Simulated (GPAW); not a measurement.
Runs of GPAW 26.7.0 on Ni3Pt. Symmetry: Pm-3m, No. 221, cubic system. Conventional cell: a = 3.625 Å, b = 3.625 Å, c = 3.625 Å, α = 90.00°, β = 90.00°, γ = 90.00°. Around Pt (site symmetry m-3m) lie 12 Ni at 2.56 Å. Around Ni (site symmetry 4/mmm) lie 4 Pt at 2.56 Å and 8 Ni at 2.56 Å. The cell comes from a database or a generator and needn't be the stable form of this composition.

```csv
task,level,U,cell,k mesh,band path,band points,optimizer,fmax,max steps,pressure (GPa),moment (μB)
band structure,PBEsol+U,Ni d U = 6 eV,as given,6 × 6 × 6,"GXMGRX,MR",100,-,-,-,(b),2.98
band structure,PBEsol+U,Ni d U = 2 eV,as given,6 × 6 × 6,"GXMGRX,MR",100,-,-,-,-2.8,(a)
relaxation of cell and atoms,PBEsol,-,relaxed,5 × 5 × 5,-,-,BFGS,0.02 eV/Å,60,0.0,2.70
band structure,PBEsol+U,Ni d U = 8 eV,as given,6 × 6 × 6,"GXMGRX,MR",100,-,-,-,14.6,3.04
```

Alike in all rows: potentials or basis PAW data sets generated in the run's folder for this functional, pw; spin collinear, ferromagnetic start; cutoff (eV) 600; smearing fermi-dirac 0.05 eV.

Fill in the values left out.

(a) 2.89; (b) 10.9.

Caveats: the stock nickel data set gives pressures a few GPa off other programs; the U is typed as a test and isn't derived for this compound (some runs); each step starts from the last one's moments, so a moment once lost doesn't come back (some runs); the real-space grid changes only in steps as the cell moves (some runs).

Not every run made on this cell is shown here.

Wall times with 4 atoms in the input: PBEsol cell relaxation, 92 s on one thread of AMD EPYC 7R43 (Zen 3); PBEsol+U band structure (3 runs), 2.5 to 3.3 min each on one thread of AMD EPYC 9R45 (Zen 5). This isn't a like-for-like benchmark. The hosts were shared with other jobs.
